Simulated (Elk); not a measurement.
# HgTe (Cmcm) in Elk: settings compared, part 2 of 2

Elk 11.2.3 (patched build).

**3. Band structure, LDA**

elk.in

```
tasks
  0
  21

xctype
  3

rgkmax
  8.0

gmaxvr
  14.0

lmaxapw
  10

lmaxo
  10

nrmtscf
  1.5

nempty
  8

epspot
  1e-06

epsengy
  1e-05

maxscl
  120

stype
  3

swidth
  0.001837466

tforce
  .true.

plot1d
  12 80
  0.0 0.0 0.0
  0.4362617401 0.4362617401 0.0
  0.0 0.5 0.0
  0.0 0.5 0.5
  0.4362617401 0.4362617401 0.5
  0.0 0.0 0.5
  0.0 0.0 0.0
  -0.5 0.5 0.0
  -0.4362617401 0.5637382599 0.0
  -0.4362617401 0.5637382599 0.5
  -0.5 0.5 0.5
  -0.5 0.5 0.0

sppath
  './'

avec
  5.65503944301 -6.55154630352 0.00000000000
  5.65503944301 6.55154630352 0.00000000000
  0.00000000000 0.00000000000 10.95692875758

atoms
  2
  'Hg.in'
  2
  0.6569500000 0.3430500000 0.2500000000   0.000 0.000 0.000
  0.3430500000 0.6569500000 0.7500000000   0.000 0.000 0.000
  'Te.in'
  2
  0.2151910000 0.7848090000 0.2500000000   0.000 0.000 0.000
  0.7848090000 0.2151910000 0.7500000000   0.000 0.000 0.000

ngridk
  6 6 5
```

Hg.in

```
 'Hg'                                       : spsymb
 'mercury'                                  : spname
  -80.0000                                  : spzn
   365653.2015                              : spmass
  0.223607E-06    2.7700    36.5968    700    : rminsp, rmt, rmaxsp, nrmt
  22                                        : nstsp
   1   0   1   2.00000  T                   : nsp, lsp, ksp, occsp, spcore
   2   0   1   2.00000  T
   2   1   1   2.00000  T
   2   1   2   4.00000  T
   3   0   1   2.00000  T
   3   1   1   2.00000  T
   3   1   2   4.00000  T
   3   2   2   4.00000  T
   3   2   3   6.00000  T
   4   0   1   2.00000  T
   4   1   1   2.00000  T
   4   1   2   4.00000  T
   4   2   2   4.00000  T
   4   2   3   6.00000  T
   4   3   3   6.00000  T
   4   3   4   8.00000  T
   5   0   1   2.00000  T
   5   1   1   2.00000  F
   5   1   2   4.00000  F
   5   2   2   4.00000  F
   5   2   3   6.00000  F
   6   0   1   2.00000  F
   1                                        : apword
    0.1500   0  F                           : apwe0, apwdm, apwve
   0                                        : nlx
   5                                        : nlorb
   0   2                                    : lorbl, lorbord
    0.1500   0  F                           : lorbe0, lorbdm, lorbve
    0.1500   1  F
   1   2                                    : lorbl, lorbord
    0.1500   0  F                           : lorbe0, lorbdm, lorbve
    0.1500   1  F
   2   2                                    : lorbl, lorbord
    0.1500   0  F                           : lorbe0, lorbdm, lorbve
    0.1500   1  F
   1   2                                    : lorbl, lorbord
    0.1500   0  F                           : lorbe0, lorbdm, lorbve
   -2.2710   0  T
   2   2                                    : lorbl, lorbord
    0.1500   0  F                           : lorbe0, lorbdm, lorbve
   -0.3442   0  T
```

Te.in

```
 'Te'                                       : spsymb
 'tellurium'                                : spname
  -52.0000                                  : spzn
   232600.5708                              : spmass
  0.277350E-06    2.5800    40.9670    600    : rminsp, rmt, rmaxsp, nrmt
  17                                        : nstsp
   1   0   1   2.00000  T                   : nsp, lsp, ksp, occsp, spcore
   2   0   1   2.00000  T
   2   1   1   2.00000  T
   2   1   2   4.00000  T
   3   0   1   2.00000  T
   3   1   1   2.00000  T
   3   1   2   4.00000  T
   3   2   2   4.00000  T
   3   2   3   6.00000  T
   4   0   1   2.00000  T
   4   1   1   2.00000  T
   4   1   2   4.00000  T
   4   2   2   4.00000  F
   4   2   3   6.00000  F
   5   0   1   2.00000  F
   5   1   1   2.00000  F
   5   1   2   2.00000  F
   1                                        : apword
    0.1500   0  F                           : apwe0, apwdm, apwve
   0                                        : nlx
   5                                        : nlorb
   0   2                                    : lorbl, lorbord
    0.1500   0  F                           : lorbe0, lorbdm, lorbve
    0.1500   1  F
   1   2                                    : lorbl, lorbord
    0.1500   0  F                           : lorbe0, lorbdm, lorbve
    0.1500   1  F
   2   2                                    : lorbl, lorbord
    0.1500   0  F                           : lorbe0, lorbdm, lorbve
    0.1500   1  F
   2   2                                    : lorbl, lorbord
    0.1500   0  F                           : lorbe0, lorbdm, lorbve
   -1.5022   0  T
   0   2                                    : lorbl, lorbord
    0.1500   0  F                           : lorbe0, lorbdm, lorbve
   -0.5594   0  T
```

Potentials or basis: APW+lo.

The run is started by

```sh
$ OMP_NUM_THREADS=4 elk
```

INFO.OUT:

```text
┌─────────────────────────┐
│ Elk code version 11.2.3 │
└─────────────────────────┘

All units are atomic (Hartree, Bohr, etc.)

┌─────────────────────────────────────────────────┐
│ Ground-state run starting from atomic densities │
└─────────────────────────────────────────────────┘

Lattice vectors :
   5.655039443      -6.551546304       0.000000000
   5.655039443       6.551546304       0.000000000
   0.000000000       0.000000000       10.95692876

Reciprocal lattice vectors :
  0.5555385927     -0.4795192628       0.000000000
  0.5555385927      0.4795192628      -0.000000000
  -0.000000000       0.000000000      0.5734440231

Unit cell volume      :    811.8920460
Brillouin zone volume :   0.3055211769

Muffin-tin inner radius fraction :   0.1000000000E-01

Nuclei treated as point charges

[... 274 lines left out ...]
 interstitial                :    6.769927109
 muffin-tins (core leakage)
  species : 1 (Hg)
   atom 1                    :    78.81082419     (  0.8229596574E-04)
   atom 2                    :    78.81082419     (  0.8229596574E-04)
  species : 2 (Te)
   atom 1                    :    49.80421226     (  0.4511778703E-03)
   atom 2                    :    49.80421226     (  0.4511778703E-03)
 total in muffin-tins        :    257.2300729
 total calculated charge     :    263.9989357
 total charge                :    264.0000000
 error                       :   0.1064333512E-02

┌──────────────────────────────┐
│ Self-consistent loop stopped │
└──────────────────────────────┘

Warning : core states of species 2 leak from the muffin-tin :   0.4511778703E-03

Wrote STATE.OUT

Forces :
 species :    1 (Hg)
  atom :    1
   Hellmann-Feynman          :    -0.00000000    0.09339159   -0.00000000
   IBS                       :     0.00000000   -0.09333659    0.00000000
   total force               :    -0.00000000    0.00005500    0.00000000
   total magnitude           :     0.00005500
  atom :    2
   Hellmann-Feynman          :     0.00000000   -0.09339159    0.00000000
   IBS                       :    -0.00000000    0.09333659    0.00000000
   total force               :     0.00000000   -0.00005500    0.00000000
   total magnitude           :     0.00005500
 species :    2 (Te)
  atom :    1
   Hellmann-Feynman          :    -0.00000000    0.22042853   -0.00000000
   IBS                       :     0.00000000   -0.22554229    0.00000000
   total force               :     0.00000000   -0.00511376    0.00000000
   total magnitude           :     0.00511376
  atom :    2
   Hellmann-Feynman          :     0.00000000   -0.22042853    0.00000000
   IBS                       :    -0.00000000    0.22554229   -0.00000000
   total force               :    -0.00000000    0.00511376    0.00000000
   total magnitude           :     0.00511376
```

It took 73 s on 4 threads of Arm Neoverse V2, shared host; peak memory 0.49 GiB.

Results:

| Quantity | Value |
| --- | --- |
| Free energy | -1439066.5751 eV |
| Largest force | 0.263 eV/Å |
| Band gap along the path | none (metal or under the smearing width) |
| Density of states at the Fermi level | 1.49 states/eV per cell |

Forces in eV/Å, atoms in the order of the input:
```
Hg   0.000  0.003  0.000
Hg   0.000 -0.003  0.000
Te   0.000 -0.263  0.000
Te   0.000  0.263  0.000
```

Levels at the corners of the path, in eV from the Fermi level:
```tsv
point	band 32	band 33	band 34	band 35	band 36	band 37
Γ	-2.41	-0.92	-0.44	-0.31	-0.01	4.20
X	-1.90	-1.77	-1.48	-1.45	-0.51	3.40
S	-1.81	-0.73	-0.43	1.47	2.51	2.97
R	-0.79	0.31	0.31	1.96	1.96	3.82
A	-3.08	-2.18	-2.18	2.14	2.14	5.32
Z	-1.72	-1.14	-1.14	1.46	1.46	4.84
Γ	-2.41	-0.92	-0.44	-0.31	-0.01	4.20
Y	-1.93	-1.73	-1.68	-1.64	-1.33	3.35
X1	-1.90	-1.77	-1.48	-1.45	-0.51	3.40
A1	-3.08	-2.18	-2.18	2.14	2.14	5.32
T	-3.00	-2.83	-2.83	2.10	2.10	5.61
Y	-1.93	-1.73	-1.68	-1.64	-1.33	3.35
```

Caveat: spin-orbit coupling is left out, which moves the levels of the heavy elements; some core charge leaks from the spheres.
